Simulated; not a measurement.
Ca3TlN:

```
CELL_PARAMETERS angstrom
4.95382 0.00000 0.00000
0.00000 4.95382 0.00000
0.00000 0.00000 4.95382
ATOMIC_POSITIONS crystal
Tl 0.00000 0.00000 0.00000
Ca 0.00000 0.50000 0.50000
Ca 0.50000 0.00000 0.50000
Ca 0.50000 0.50000 0.00000
N 0.50000 0.50000 0.50000
```

The cell comes from a database or a generator and needn't be the stable form of this composition.

- Program: an electronic-structure code
- Task: single point
- Functional: PBE
- Potentials or basis: built-in PAW
- Cutoff: 420 eV (not typed: the program's choice for these potentials)
- k mesh: 6 × 6 × 6
- Occupations: fermi-dirac, width 0.05 eV
- Spin: no spin polarisation

On this cell: pressure -0.1 GPa; largest force zero by symmetry; band gap on the k mesh none (metal or under the smearing width).

The same run follows on a disturbed copy (atoms moved at random, drawn with an rms of 0.05 Å):

```
CELL_PARAMETERS angstrom
4.95382 0.00000 0.00000
0.00000 4.95382 0.00000
0.00000 0.00000 4.95382
ATOMIC_POSITIONS crystal
Tl 0.99649 0.00686 0.98849
Ca 0.99852 0.50580 0.50138
Ca 0.50673 0.00623 0.50045
Ca 0.50567 0.50313 0.98549
N 0.50149 0.50099 0.49439
```

Question: What changes?

Answer: The energy (extrapolated to zero smearing) moves by +4.7 meV/atom; pressure 0.0 GPa; largest force 0.377 eV/Å; band gap on the k mesh none (metal or under the smearing width).

Forces on the atoms (eV/Å):
```
Tl   0.085 -0.026  0.099
Ca   0.165 -0.015 -0.261
Ca  -0.158 -0.047 -0.247
Ca  -0.142  0.027  0.349
N    0.050  0.060  0.059
```

Of two timed runs behind this (PBE single point; inputs of 5 atoms), the shorter took 2.8 s of wall time and the longer 18 s, on 2 threads of Arm Neoverse V1. Launch command: `dft run input.yaml --threads 2 --pin off --max-ram 5120MiB --backend cpu --events-out ev --progress --plain --runs-dir out`. The hosts were shared, so the times are rough. The program was a development build.
